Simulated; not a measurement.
A relaxation computed with an electronic-structure code, from input to last step.

```yaml
crystal:
  lattice:
    - [4.7677604352, 0.0, 0.0]
    - [-2.3838802176, 4.1290016561, 0.0]
    - [0.0, 0.0, 7.3387219299]
  atoms:
    - { symbol: Cd, position: [0.3333333333, 0.6666666667, -0.0033039236] }
    - { symbol: Cd, position: [0.6666666667, 0.3333333333, 0.4966960764] }
    - { symbol: Te, position: [0.3333333333, 0.6666666667, 0.3783039236] }
    - { symbol: Te, position: [0.6666666667, 0.3333333333, 0.8783039236] }
basis:
  ecutwfc: 420
kpoints:
  mp_grid: { grid: [6, 6, 4] }
hamiltonian:
  xc: pbesol
scf:
  occupations: { method: gaussian, width: 0.02 }
output:
  forces: true
  stress: true
  eigenvalues: true
relax:
  adjacent_minimum: "off"
  f_tol: 0.008
  max_steps: 40
  cell: { stress_tol: 0.015, fix: [a, b, gamma] }
```

```bash
dft run input.yaml --threads 1 --pin off --max-ram 2560MiB --backend cpu --events-out ev --progress --plain --runs-dir out
```

Computed with DFT PBEsol, scalar-relativistic, plane waves, PAW.

Of 4 frames 3 are shown, positions in Å and forces in eV/Å; the SCF threshold varies from step to step. Steps run on the plane waves of an earlier cell, with a Pulay correction in the pressure. The basis is chosen afresh for the last frame, the zero of the energies, and at times for earlier ones too; energy and pressure step there, also at an unchanged geometry.

```xyz
4
Lattice="4.7678 0.0000 0.0000 -2.3839 4.1290 0.0000 0.0000 0.0000 7.3387" Properties=species:S:1:pos:R:3:forces:R:3 pbc="T T T" step=1 free_energy_over_end_meV_per_atom=1.57 pressure_GPa=-1.88
Cd    0.0000    2.7527   -0.0242    0.0000    0.0000   -0.1427
Cd    2.3839    1.3763    3.6451    0.0000    0.0000   -0.1427
Te    0.0000    2.7527    2.7763    0.0000    0.0000    0.1428
Te    2.3839    1.3763    6.4456    0.0000    0.0000    0.1428
4
Lattice="4.7678 0.0000 0.0000 -2.3839 4.1290 0.0000 0.0000 0.0000 7.2809" Properties=species:S:1:pos:R:3:forces:R:3 pbc="T T T" step=2 free_energy_over_end_meV_per_atom=0.02 pressure_GPa=-1.74
Cd    0.0000    2.7527   -0.0527    0.0000    0.0000    0.0306
Cd    2.3839    1.3763    3.5878    0.0000    0.0000    0.0306
Te    0.0000    2.7527    2.7831    0.0000    0.0000   -0.0306
Te    2.3839    1.3763    6.4235    0.0000    0.0000   -0.0306
4
Lattice="4.7678 0.0000 0.0000 -2.3839 4.1290 0.0000 0.0000 0.0000 7.2851" Properties=species:S:1:pos:R:3:forces:R:3 pbc="T T T" step=4 free_energy_over_end_meV_per_atom=0.00 pressure_GPa=-1.74
Cd    0.0000    2.7527   -0.0484    0.0000    0.0000    0.0021
Cd    2.3839    1.3763    3.5941    0.0000    0.0000    0.0021
Te    0.0000    2.7527    2.7803    0.0000    0.0000   -0.0021
Te    2.3839    1.3763    6.4229    0.0000    0.0000   -0.0021
```

It took 51 s on 1 thread of Arm Neoverse V1, with other jobs on the host, peak memory 0.41 GiB.